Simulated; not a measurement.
Hf3N4 (Fd-3m)

These are results of an electronic-structure code, DFT r2SCAN, scalar-relativistic, plane waves, PAW, not measurements.

Settings: cutoff 500 eV, Γ-centred mesh 6×6×6 on the computed 14-atom cell, Gaussian smearing of 0.02 eV; no spin polarisation.

The structure is relaxed at this level of theory with its symmetry kept. Whether it is the stable form of this composition wasn't checked.

Space group Fd-3m:1 (No. 227). a = 9.042 Å, b = 9.042 Å, c = 9.042 Å, α = 90.00°, β = 90.00°, γ = 90.00°
```
atom site symmetry x y z
  Hf   16c      .-3m  0.8750  0.8750  0.1250
  Hf    8b      -43m  0.2500  0.7500  0.2500
   N   32e       .3m  0.1327  0.1327  0.3673
```

Task: Formation energy from the elements' standard states (uncorrected)?

Result: -1.858 eV/atom.

Task: Generalised Kohn–Sham band gap?

Result: 1.29 eV, indirect from X to Γ.

Task: Löwdin character of the top 1 eV of the valence band?

Result: N 2p 88 %, Hf 5d 8 %.

Task: Löwdin character of the lowest 1 eV of the conduction band?

Result: Hf 5d 87 %, N 2p 11 %.

Task: Electron masses at the edge by Cartesian direction of the standard setting (m_e; degenerate bands sorted by energy; no spin-orbit coupling)?

Result: x: 0.69, 0.18; y: 0.69, 0.18; z: 0.69, 0.18.

Task: Hole masses at the edge by Cartesian direction of the standard setting (m_e; degenerate bands sorted by energy; no spin-orbit coupling)?

Result: x: 1.7, 1.7; y: 0.49, 0.49; z: 0.49, 0.49.

Task: Bulk modulus?

Result: 230 GPa.

Task: Its pressure derivative?

Result: 4.0.

Task: Electronic dielectric constant xx, yy, zz of the standard setting (independent particles)?

Result: 8.1, 8.1, 8.1.

Spin-orbit coupling is left out, which matters for the bands of heavy elements.

Cost: 12 runs of about 28 core-minutes in all, on Oxide Virtual Turin-like Processor (Zen 5) (shared hosts).